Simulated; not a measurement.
Cs2InAgCl6:

```
CELL_PARAMETERS angstrom
0.00000 5.23450 5.23450
5.23450 0.00000 5.23450
5.23450 5.23450 0.00000
ATOMIC_POSITIONS crystal
Cs 0.75000 0.75000 0.75000
Cs 0.25000 0.25000 0.25000
In 0.00000 0.00000 0.00000
Ag 0.50000 0.50000 0.50000
Cl 0.76021 0.76021 0.23979
Cl 0.23979 0.23979 0.76021
Cl 0.76021 0.23979 0.76021
Cl 0.23979 0.76021 0.76021
Cl 0.23979 0.76021 0.23979
Cl 0.76021 0.23979 0.23979
```

Base run:

```yaml
Program: an electronic-structure code
Functional: PBEsol
Potentials_or_basis: built-in PAW
Cutoff: "420 eV (not typed: the program's choice for these potentials)"
k_mesh: 4 × 4 × 4
Occupations: fermi-dirac, width 0.05 eV
Spin: no spin polarisation
Hubbard_terms: Ag d U = 8 eV
```

Its results: band gap on the k mesh 1.85 eV, direct; pressure 0.0 GPa; largest force 0.138 eV/Å.

Question: After a change of settings the same cell gave: band gap on the k mesh 1.35 eV, direct; pressure -0.2 GPa; largest force 0.261 eV/Å. Which change was it?
A. hubbard terms from Ag d U = 8 eV to none; hubbard projectors from ortho-atomic (the default) to none
B. hubbard terms from Ag d U = 8 eV to Ag d U = 5 eV
C. hubbard terms from Ag d U = 8 eV to Ag d U = 2 eV

Answer: C.

Caveats: spin-orbit coupling is left out, which moves the levels of the heavy elements; the PAW data sets come from PBE, with cores solved anew for the run's functional, which leaves a small shift of forces and pressure.

Wall times with 10 atoms in the input: PBEsol single point, 3.1 s; PBEsol+U single point (6 runs), 4.3 to 5 s each. They ran on 4 threads of Arm Neoverse V1. Launch command: `dft run input.yaml --threads 4 --pin off --max-ram 11264MiB --backend cpu --events-out ev --progress --plain --runs-dir out`. This isn't a like-for-like benchmark. The hosts were shared, so the times are rough. The program was a development build.
